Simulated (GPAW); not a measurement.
Ti3Al:

```
Ti Al
1.0
     0.00000    3.23178    3.23178
     3.23178    0.00000    3.23178
     3.23178    3.23178    0.00000
Ti Al
3 1
Direct
  0.00000 0.00000 0.00000
  0.25000 0.25000 0.25000
  0.75000 0.75000 0.75000
  0.50000 0.50000 0.50000
```

The cell comes from a database or a generator and needn't be the stable form of this composition.

```yaml
Program: GPAW 26.7.0
Task: relaxation of cell and atoms
Functional: PBEsol
Dispersion: D3
Potentials_or_basis: PAW data sets generated in the run's folder for this functional
Cutoff: 600 eV
Basis: pw
k_mesh: 7 × 7 × 7
Occupations: fermi-dirac, width 0.05 eV
Spin: no spin polarisation
```

At the start: pressure -8.8 GPa; volume 16.88 Å³/atom.

Task: Where does the relaxation end?

Result: Over 4 steps the energy falls by 33.2 meV/atom and the volume is 15.58 Å³/atom (-7.7 %); space group Fm-3m (No. 225, to 0.05 Å).

Step by step:
```tsv
step	energy change (eV)	largest force (eV/Å)	pressure (GPa)	volume (Å³)
1	0.0000	0.0000	-8.83	67.51
2	-0.0326	0.0000	-7.89	66.84
3	-0.1304	0.0000	0.75	61.93
4	-0.1329	0.0000	-0.05	62.32
```

Final structure:
```
Ti Al
1.0
     0.00000    3.14671    3.14671
     3.14671    0.00000    3.14671
     3.14671    3.14671    0.00000
Ti Al
3 1
Direct
  0.00000 0.00000 0.00000
  0.25000 0.25000 0.25000
  0.75000 0.75000 0.75000
  0.50000 0.50000 0.50000
```

Caveat: the real-space grid changes only in steps as the cell moves; pairwise dispersion overbinds metals, which lowers pressure and volume.

Run time: the PBEsol+D3 cell relaxation behind this (4 atoms in its input) took 3 min of wall time on one thread of Arm Neoverse V1. The host was shared, so the time is rough.
